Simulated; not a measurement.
YSi2: input and output

The input, for the program (plane waves, PAW):

```yaml
crystal:
  lattice:
    - [3.868065, 0.0, 0.0]
    - [-1.934032, 3.349845, 0.0]
    - [0.0, 0.0, 4.159426]
  atoms:
    - { symbol: Si, position: [0.3333, 0.6667, 0.5] }
    - { symbol: Si, position: [0.6666, 0.3333, 0.5] }
    - { symbol: "Y", position: [0.0, 0.0, 0.0] }
  symmetry: { tolerance: 0.0003 }
kpoints:
  mp_grid: { grid: [10, 10, 8], shift: [0, 0, 0] }
  band_path:
    path:
      - [0.0, 0.0, 0.0]
      - [0.49999986, 1.8e-07, 0.0]
      - [0.33333324, 0.33333361, 0.0]
      - [0.0, 0.0, 0.0]
      - [0.0, 0.0, 0.5]
      - [0.49999986, 1.8e-07, 0.5]
      - [0.33333324, 0.33333361, 0.5]
      - [0.0, 0.0, 0.5]
      - [0.49999986, 1.8e-07, 0.5]
      - [0.49999986, 1.8e-07, 0.0]
      - [0.33333324, 0.33333361, 0.5]
    npoints: 6
magnetization:
  spin_polarized: false
scf:
  occupations: { method: fermi_dirac }
  lower_state_search: "off"
  max_iter: 200
hamiltonian:
  pseudopotentials: { kind: paw }
  xc: pbe
basis:
  ecutwfc: 420
  fft_grid_basis: typed
output:
  forces: true
  stress: true
  eigenvalues: true
  bader: true
  populations: true
  elf: true
  write_potential: true
  volumetric_format: npy
  dos:
    e_range: [-12, 8]
    de: 0.05
    projected: { site_lists: { Si: [Si], "Y": ["Y"] } }
checkpoint:
  read: saved_state
```

The run starts from an earlier solution of this cell. 

Excerpt of what it printed:

```
SCF iter   1: F=—  Δρ=1.71e-3  dr2=3.82e-3
SCF iter   2: F=—  Δρ=6.34e-4  dr2=3.96e-4
SCF iter   3: F=—  Δρ=2.89e-4  dr2=4.49e-5
SCF iter   4: F=—  Δρ=1.29e-4  dr2=6.44e-6
SCF iter   5: F=—  Δρ=2.56e-5  dr2=2.48e-7
SCF iter   6: F=-5121.6648 eV  Δρ=2.93e-6  dr2=2.60e-9
Free energy (F): -5121.6648 eV
Harris-Foulkes:  -5121.6648 eV  (|F-HF|=8.81e-10)
Internal energy: -5121.6083 eV  (E = F + TS)
E sigma→0 (E₀):  -5121.6366 eV
Entropy (-TS):   -0.0564 eV (-18.816 meV/atom)
Fermi energy:    11.8677 eV
--- Per-component energies (eV) ---
  E_band       = -53.5835
  E_kinetic    = 394.9703
  E_local      = -578.2693  (includes V_loc(G=0)·N_el)
  E_nonlocal   = 102.2368
  E_hartree    = 192.3196
  E_xc         = -288.2646
  E_vxc        = -298.7504  (∫ρ·V_xc dr)
  E_paw        = -3851.2698  (= ΣΔE_a)
  E_vpaw       = -58.4101  (= ΣTr[D̂ρ^β])
  E_aug_tail   = 0.0000  (compensation charges beyond the density's cutoff)
  E_ewald      = -1093.3314
  E_smearing   = -0.0564  (= −TS)
--- Stress (GPa, compression-positive) ---
       13.8806       0.0000       0.0000
        0.0000      13.8806       0.0000
        0.0000       0.0000      -0.8191
  P = ⅓ Tr σ = 8.9807 GPa (89.807 kbar)
--- Löwdin populations: 3 sites ---
  site symbol       q [e]
     0     Si      4.0660
     1     Si      4.0660
     2      Y     10.6826
  spilling = 0.0098 (of n_electrons = 19.0000)
--- Bader charges: 3 sites ---
  site symbol  charge [e]  shift [e]
     0     Si     -0.7399     0.0000
     1     Si     -0.7399     0.0000
     2      Y      1.4798     0.0000
```

Origin: a database entry at a rescaled volume.

Timing: the run behind this (3 atoms in its input) took 16 s of wall time on one thread (processor not recorded). The program was a development build.
